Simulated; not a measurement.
## Ta₂C single point

Input file of the program:

```yaml
crystal:
  lattice:
    - [3.083561, 0.0, 0.0]
    - [-1.54178, 2.670444, 0.0]
    - [0.0, 0.0, 4.910823]
  atoms:
    - { symbol: Ta, position: [0.3333, 0.6667, 0.25201] }
    - { symbol: Ta, position: [0.6667, 0.3333, 0.74799] }
    - { symbol: C, position: [0.0, 0.0, 0.0] }
  symmetry: { tolerance: 0.0003 }
kpoints:
  mp_grid: { grid: [12, 12, 7], shift: [0, 0, 0] }
  band_path:
    path:
      - [0.0, 0.0, 0.0]
      - [0.5, 2.5e-07, 0.0]
      - [0.33333333, 0.33333359, 0.0]
      - [0.0, 0.0, 0.0]
      - [0.0, 0.0, 0.5]
      - [0.5, 2.5e-07, 0.5]
      - [0.33333333, 0.33333359, 0.5]
      - [0.0, 0.0, 0.5]
      - [0.5, 2.5e-07, 0.5]
      - [0.5, 2.5e-07, 0.0]
      - [0.33333333, 0.33333359, 0.5]
    npoints: 6
magnetization:
  spin_polarized: false
scf:
  occupations: { method: fermi_dirac }
  lower_state_search: "off"
  max_iter: 200
hamiltonian:
  pseudopotentials: { kind: paw }
  xc: pbe
basis:
  ecutwfc: 420
  fft_grid_basis: typed
output:
  forces: true
  stress: true
  eigenvalues: true
  bader: true
  populations: true
  elf: true
  write_potential: true
  volumetric_format: npy
  dos:
    e_range: [-12, 8]
    de: 0.05
    projected: { site_lists: { C: [C], Ta: [Ta] } }
checkpoint:
  read: saved_state
```

The run starts from an earlier solution of this cell. 

Output (shortened):

```
SCF iter   1: F=—  Δρ=1.11e-3  dr2=1.96e-4
SCF iter   2: F=—  Δρ=5.83e-4  dr2=6.20e-5
SCF iter   3: F=—  Δρ=9.41e-5  dr2=5.27e-6
SCF iter   4: F=—  Δρ=2.86e-5  dr2=3.72e-7
SCF iter   5: F=-20117.2595 eV  Δρ=4.52e-6  dr2=8.33e-9
Free energy (F): -20117.2595 eV
Harris-Foulkes:  -20117.2595 eV  (|F-HF|=3.60e-9)
Internal energy: -20117.2350 eV  (E = F + TS)
E sigma→0 (E₀):  -20117.2472 eV
Entropy (-TS):   -0.0245 eV (-8.159 meV/atom)
Fermi energy:    18.9589 eV
--- Per-component energies (eV) ---
  E_band       = -177.4609
  E_kinetic    = 824.6351
  E_local      = -1163.5823  (includes V_loc(G=0)·N_el)
  E_nonlocal   = 55.4985
  E_hartree    = 405.1042
  E_xc         = -487.4474
  E_vxc        = -470.9010  (∫ρ·V_xc dr)
  E_paw        = -16892.8017  (= ΣΔE_a)
  E_vpaw       = -233.3198  (= ΣTr[D̂ρ^β])
  E_aug_tail   = 0.0003  (compensation charges beyond the density's cutoff)
  E_ewald      = -2858.6416
  E_smearing   = -0.0245  (= −TS)
--- Forces (eV/Å), atoms counted from 1 ---
  atom   1  Ta     0.0000     0.0000     0.4033
  atom   2  Ta     0.0000     0.0000    -0.4033
  atom   3  C      0.0000     0.0000     0.0000
--- Stress (GPa, compression-positive) ---
       10.7475       0.0000       0.0000
        0.0000      10.7475       0.0000
        0.0000       0.0000      10.3543
  P = ⅓ Tr σ = 10.6164 GPa (106.164 kbar)
--- Löwdin populations: 3 sites ---
  site symbol       q [e]
     0     Ta     12.5274
     1     Ta     12.5274
     2      C      4.7561
  spilling = 0.0063 (of n_electrons = 30.0000)
```

Origin: a database entry at a rescaled volume. Caveats: atoms or cell far from equilibrium.

Cost: the run behind this (3 atoms in its input) took 49 s (wall time) on one thread (processor not recorded). The program was a development build.
